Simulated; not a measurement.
# ZnCdTe2: an axial (c/a) deformation path

One table from this session's results is given with a row withheld; the runs are named, their logs left out.

Computed with an electronic-structure code (DFT PBE, scalar-relativistic, plane waves, PAW, unless a step's input says otherwise).

### Starting point

Symmetry: R3m, No. 160, trigonal system. The conventional cell has a = 4.533 Å, b = 4.533 Å, c = 22.200 Å, α = 90.00°, β = 90.00°, γ = 120.00°. Around Zn (site symmetry 3m) lie 4 Te at 2.67 to 2.74 Å. Cd (site symmetry 3m) is surrounded by 4 Te at 2.82 to 2.87 Å. Around Te (site symmetry 3m) lie 3 Zn at 2.74 Å and 1 Cd at 2.87 Å. Te (site symmetry 3m) has 1 Zn at 2.67 Å and 3 Cd at 2.82 Å as nearest neighbours.

Structure file:

```
Zn Cd Te
1.0
     2.26663    1.30864    7.39990
    -2.26663    1.30864    7.39990
     0.00000   -2.61728    7.39990
Zn Cd Te
1 1 2
Direct
  0.50021 0.50021 0.50021
  0.99939 0.99939 0.99939
  0.87033 0.87033 0.87033
  0.38007 0.38007 0.38007
```

Source of the structure: the Materials Project (structure only).

Set-up of the first run:

input.yaml reads:

```yaml
crystal:
  lattice:
    - [2.266627103, 1.3086377681, 7.3999045717]
    - [-2.266627103, 1.3086377681, 7.3999045717]
    - [0.0, -2.6172755361, 7.3999045717]
  atoms:
    - { symbol: Zn, position: [0.500207, 0.500207, 0.500207] }
    - { symbol: Cd, position: [0.999394, 0.999394, 0.999394] }
    - { symbol: Te, position: [0.87033, 0.87033, 0.87033] }
    - { symbol: Te, position: [0.380069, 0.380069, 0.380069] }
basis:
  ecutwfc: 420
kpoints:
  mp_grid: { grid: [6, 6, 6] }
hamiltonian:
  xc: pbe
scf:
  occupations: { method: gaussian, width: 0.1 }
output:
  forces: true
  stress: true
  eigenvalues: true
```

Among the steps run: Quick check of gap, pressure and forces; Zero of the scan; Point ρ = 0.850; ρ = 1.200; At ρ = 0.920; ρ = 1.100.

One table of the session follows, with a row left open; its other results are not shown here.

It belongs to the step «The scan collected». Collected from the runs (energy zero: the undisturbed cell):

| ρ | ΔE (meV/atom) | pressure (GPa) | gap on the mesh (eV) |
| --- | --- | --- | --- |
| 0.850 | 157.2 | 2.2 | 0.94 |
| 0.920 | 38.7 | 0.5 | 0.82 |
| 1.000 | 0.0 | -0.1 | 0.65 |
| 1.100 | ? | ? | ? |
| 1.200 | 124.6 | 1.7 | 0.29 |

Estimate the missing values for ρ = 1.100.

Worked estimate for «ΔE (meV/atom)». A straight line through the neighbours (1.000, 0.0) and (1.200, 124.6) gives 0.0 + (124.6 − 0.0) × (1.100 − 1.000) / (1.200 − 1.000) = 62.3; a parabola fitted to 3 rows on both sides gives 22.8.

The run gave: ΔE (meV/atom): 36.1; pressure (GPa): 0.4; gap on the mesh (eV): 0.51. In «ΔE (meV/atom)» the line misses by +26.2 and the parabola by -13.3.

Cost: 6 of the runs behind this (PBE single point; inputs of 4 atoms) needed 12 to 21 s of wall time each (median 21 s), on 1 to 2 threads of Intel Xeon at 2.8 GHz (Skylake/Cascade Lake), where recorded. Some hosts were shared with other jobs. The program was a development build.
